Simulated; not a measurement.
## Hg under compression and expansion

```cif
data_structure
_symmetry_space_group_name_H-M 'C2/m'
_symmetry_Int_Tables_number 12
_cell_length_a 4.2486
_cell_length_b 5.3452
_cell_length_c 3.5831
_cell_angle_alpha 90.000
_cell_angle_beta 126.179
_cell_angle_gamma 90.000
_cell_volume 65.68
loop_
_atom_site_label
_atom_site_type_symbol
_atom_site_symmetry_multiplicity
_atom_site_Wyckoff_symbol
_atom_site_fract_x
_atom_site_fract_y
_atom_site_fract_z
_atom_site_occupancy
Hg1 Hg 2 a 0.00000 0.00000 0.00000 1
```

The runs use the primitive cell with vectors (2.124, -2.673, 0.000), (2.124, 2.673, 0.000), (-2.115, 0.000, 2.892) Å, to which the k mesh refers.

The structure is monoclinic, space group C2/m (No. 12). The conventional cell has a = 4.249 Å, b = 5.345 Å, c = 3.583 Å, α = 90.00°, β = 126.18°, γ = 90.00°. Around Hg (site symmetry 2/m) lie 8 Hg at 3.41 to 3.59 Å.

Structure from Materials Project entry mp-1181096 (possibly hypothetical), not relaxed further.

No spin–orbit coupling, which matters for the heavy atoms here.

All numbers are computed: DFT, r2SCAN, all-electron LAPW, scalar-relativistic; DFT, r2SCAN, PAW with the program's default frozen-core files, scalar-relativistic.

For LAPW: a Γ-centred 14×14×14 k mesh, Fermi–Dirac smearing of 0.08 eV, basis error target 0.25 meV/atom, no spin polarisation. PAW takes a cutoff of 500 eV at this cell (files made with PBE, cores remade for this functional). The runs share mesh, smearing and spin set-up. Plane-wave (PAW) pressures include the program's estimate of the Pulay term.

The cell above is scaled evenly, with fractional coordinates and shape held.

| V/V(cell) | V (Å³/atom) | P, LAPW (GPa) | P, PAW (GPa) |
| --- | --- | --- | --- |
| 0.9600 | 31.527 | -1.59 | -1.60 |
| 0.9800 | 32.184 | -1.67 | -1.68 |
| 1.0000 | 32.840 | -1.72 | -1.73 |
| 1.0200 | 33.497 | -1.74 | -1.75 |
| 1.0400 | 34.154 | ? | ? |

Problem. Fill in the row V/V(cell) = 1.0400.

Solution. P, LAPW (GPa) = -1.75, P, PAW (GPa) = -1.76.

Run times: 10 timed runs behind this needed 66 s to 2.9 min of wall time each (median 2 min), on one thread (processor not recorded). Launch command: `dft run input.yaml --threads 1 --pin off --max-ram 2048MiB --backend cpu --events-out ev --progress --plain --runs-dir out`. The program was a development build.
